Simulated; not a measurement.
Runs of the program on NaYbSe2. The structure is trigonal, space group R-3m (No. 166). The conventional cell has a = 4.057 Å, b = 4.057 Å, c = 20.772 Å, α = 90.00°, β = 90.00°, γ = 120.00°. Around Yb (site symmetry -3m) lie 6 Se at 2.82 Å. Se (site symmetry 3m) is surrounded by 3 Yb at 2.82 Å and 3 Na at 3.01 Å. Na (site symmetry -3m) has 6 Se at 3.01 Å as nearest neighbours.

```csv
task,level,spin,cell,k mesh,points for each segment of the path,gap on the mesh (eV),pressure (GPa),moment (μB),relaxed volume (Å³/atom),largest force (eV/Å)
relaxation of cell and atoms,RPBE,"collinear, ferromagnetic start",relaxed,8 × 8 × 8,-,-,0.0,0.60,27.04,-
phonons,PBEsol,"collinear, ferromagnetic start",as given,6 × 6 × 6,-,none,-,(a),-,-
relaxation of cell and atoms,LDA,"collinear, ferromagnetic start",relaxed,8 × 8 × 8,-,none,0.0,0.47,23.29,-
band structure,LDA,"collinear, ferromagnetic start",as given,8 × 8 × 8,14,none,-2.3,0.48,-,0.06
band structure,RPBE,"collinear, ferromagnetic start",as given,8 × 8 × 8,14,none,4.2,0.60,-,(b)
relaxation of cell and atoms,PBEsol+D3(BJ),"collinear, ferromagnetic start",relaxed,8 × 8 × 8,-,-,0.0,0.54,23.05,-
band structure,PBEsol,"non-collinear, ferromagnetic start, SOC",as given,6 × 6 × 6,14,none,-0.4,0.21,-,0.03
```

Alike in all rows: potentials or basis built-in PAW; cutoff (eV) 420; smearing fermi-dirac 0.05 eV.

Fill in the values left out.

(a) 0.42; (b) 0.34.

Caveats: without U or exact exchange the f levels are misplaced, which can close gaps and shift moments and volumes; the PAW data sets come from PBE, with cores solved anew for the run's functional, which leaves a small shift of forces and pressure; spin-orbit coupling is left out, which moves the levels of the heavy elements (some runs); the plane-wave basis is chosen anew once the cell has moved, so the energies of steps on either side of that aren't comparable (some runs); the thresholds are loose for stress (some runs).

A k mesh can miss the band edges, and rows without SOC leave out spin-orbit coupling on Se, Yb.

A gap of «none» marks a metal or a gap under the smearing width.

Runs at the PBE level aren't shown here.

Wall-clock times: LDA band structure (4 atoms), 17 s; RPBE band structure (4 atoms), 34 s; LDA cell relaxation (4 atoms), 46 s; RPBE cell relaxation (4 atoms), 82 s; PBEsol+D3(BJ) cell relaxation (4 atoms), 1.8 min; PBEsol band structure with spin-orbit coupling (4 atoms), 2.5 min; PBEsol phonon run, 4.2 min. They ran on 2 threads of various AMD EPYC and Intel Xeon processors. Launch command: `dft run input.yaml --threads 2 --pin off --max-ram 5632MiB --backend cpu --events-out ev --progress --plain --runs-dir out`. Each time covers all that its run computed. The hosts were shared with other jobs. The program was a development build.
